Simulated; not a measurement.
The system is TiAu.

```xyz
4
Lattice="4.6151 0.0000 0.0000 0.0000 2.9552 0.0000 0.0000 0.0000 4.9475" Properties=species:S:1:pos:R:3 pbc="T T T"
Au    3.4613    1.4776    3.3440
Au    1.1538    1.4776    1.6035
Ti    3.4613    0.0000    0.8896
Ti    1.1538    0.0000    4.0579
```

The cell is a database's computed one.

Base run:

* Program: an electronic-structure code
* Functional: RPBE
* Potentials or basis: built-in PAW
* Cutoff: 420 eV (not typed: the program's choice for these potentials)
* k mesh: 6 × 9 × 6
* Occupations: fermi-dirac, width 0.05 eV
* Spin: no spin polarisation

Its results: band gap on the k mesh none (metal or under the smearing width); pressure 4.2 GPa; largest force 0.263 eV/Å.

The run is repeated on the same cell with these changes: functional from RPBE to PBEsol. What comes out?

Band gap on the k mesh none (metal or under the smearing width); pressure -5.9 GPa; largest force 0.330 eV/Å.

PBEsol binds more tightly than RPBE, so the same cell stands under less pressure.

Caveats: spin-orbit coupling is left out, which moves the levels of the heavy elements; the PAW data sets come from PBE, with cores solved anew for the run's functional, which leaves a small shift of forces and pressure.

Wall-clock times with 4 atoms in the input: RPBE band structure, 9.2 s; PBEsol band structure, 9.5 s. They ran on 2 threads of Intel Xeon Platinum 8259CL (Skylake/Cascade Lake). Each time covers all that its run computed. The hosts were shared, and the program was a development build.
